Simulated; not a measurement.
Crystal: TlCo2Se2.

```
Tl Se Co
1.0
    -1.91570    1.91570    6.72005
     1.91570   -1.91570    6.72005
     1.91570    1.91570   -6.72005
Tl Se Co
1 2 2
Direct
  0.00000 0.00000 0.00000
  0.64630 0.64630 0.00000
  0.35370 0.35370 0.00000
  0.25000 0.75000 0.50000
  0.75000 0.25000 0.50000
```

* Program: an electronic-structure code
* Task: single point
* Functional: PBE
* Potentials or basis: built-in PAW
* Cutoff: 420 eV (not typed: the program's choice for these potentials)
* k mesh: 10 × 10 × 10
* Occupations: fermi-dirac, width 0.05 eV
* Spin: collinear spin, ferromagnetic start
* Starting moments: [0.0, 0.0, 0.0, 2.0, 2.0] μB

On this cell: pressure -0.7 GPa; largest force 0.734 eV/Å; net moment 1.94 μB per cell; site moments Tl +0.04; Se +0.03; Co +0.87 μB; band gap on the k mesh none (metal or under the smearing width).

The same run follows on a disturbed copy (atoms moved at random, drawn with an rms of 0.05 Å):

```
Tl Se Co
1.0
    -1.91570    1.91570    6.72005
     1.91570   -1.91570    6.72005
     1.91570    1.91570   -6.72005
Tl Se Co
1 2 2
Direct
  0.98951 0.00397 0.99881
  0.65517 0.64906 0.01047
  0.36077 0.34858 0.00643
  0.25157 0.74182 0.48568
  0.75101 0.25095 0.50848
```

Question: What changes?

Answer: The energy (extrapolated to zero smearing) moves by +1.3 meV/atom; pressure 0.0 GPa; largest force 0.643 eV/Å; net moment 1.87 μB per cell; site moments Tl +0.03; Se +0.03, +0.02; Co +0.83, +0.84 μB; band gap on the k mesh none (metal or under the smearing width).

Forces on the atoms (eV/Å):
```
Tl  -0.025  0.074  0.035
Se   0.016 -0.225  0.602
Se  -0.209 -0.170 -0.412
Co   0.369  0.251 -0.357
Co  -0.150  0.070  0.132
```

Stress tensor (GPa, compression positive):
```
 0.95  0.02 -0.53
 0.02 -0.53  0.19
-0.53  0.19 -0.45
```

Cost: of two timed runs behind this (PBE single point; inputs of 5 atoms), the shorter took 55 s of wall time and the longer 9.3 min, on 2 threads of Intel Xeon at 2.7 GHz. Launch command: `dft run input.yaml --threads 2 --pin off --max-ram 5120MiB --backend cpu --events-out ev --progress --plain --runs-dir out`. The hosts were shared, so the times are rough. The program was a development build.
